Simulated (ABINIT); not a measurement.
HoAu: single point with PBE

HoAu:

```
CELL_PARAMETERS angstrom
3.54100 0.00000 0.00000
0.00000 3.54100 0.00000
0.00000 0.00000 3.54100
ATOMIC_POSITIONS crystal
Au 0.00000 0.00000 0.00000
Ho 0.50000 0.50000 0.50000
```

```
Program             : ABINIT 10.8.3 (patched build)
Task                : single point
Functional          : PBE
Potentials or basis : JTH PAW PBE v2.0
Cutoff              : 544 eV
k mesh              : 8 × 8 × 8
Occupations         : fermi-dirac, width 0.05 eV
Spin                : collinear spin, ferromagnetic start
Starting moments    : [0.0, 4.0] μB
```

* Pressure: 6.4 GPa
* Band gap on the k mesh: none (metal or under the smearing width)
* Net moment: -0.17 μB per cell
* Site moments: Au -0.02; Ho -0.11 μB
* Valence electrons inside the program's atomic spheres: Au 9.53; Ho 18.73

Levels at points of the mesh, in eV from the Fermi level:
Spin up:
```csv
k point,band 12,band 13,band 14,band 15,band 16,band 17,band 18,band 19,band 20,band 21
"(0.00, 0.00, 0.00)",-1.13,-1.13,-0.09,-0.09,-0.09,0.21,1.85,1.85,6.25,6.25
"(0.50, 0.00, 0.00)",-1.06,-1.06,-1.06,-0.07,0.05,0.05,0.29,0.93,2.36,2.36
"(0.50, 0.50, 0.00)",-1.19,-1.03,-0.12,-0.12,0.03,0.12,0.96,0.96,2.26,5.19
"(0.50, 0.50, 0.50)",-1.28,-1.05,-1.05,-1.05,-0.80,-0.09,-0.09,-0.09,1.44,7.60
```
Spin down:
```tsv
k point	band 14	band 15	band 16	band 17	band 18	band 19
(0.00, 0.00, 0.00)	-0.74	-0.05	-0.05	-0.05	1.84	1.84
(0.50, 0.00, 0.00)	-0.61	-0.61	0.01	0.03	0.03	0.92
(0.50, 0.50, 0.00)	-0.63	-0.23	-0.23	0.07	1.04	1.04
(0.50, 0.50, 0.50)	-0.75	-0.75	-0.75	0.05	0.05	0.05
```

Wall time 6.4 min on 1 thread of Arm Neoverse V1 (shared host), peak memory 0.2 GiB.

Caveat: the magnetic or orbital state may not be the lowest; the moment fell far below its start of 4 μB, so a state of higher moment may lie lower in energy; without U or exact exchange the f levels are misplaced, which can close gaps and shift moments and volumes. Spin-orbit coupling is left out, which matters for the levels of Au, Ho.
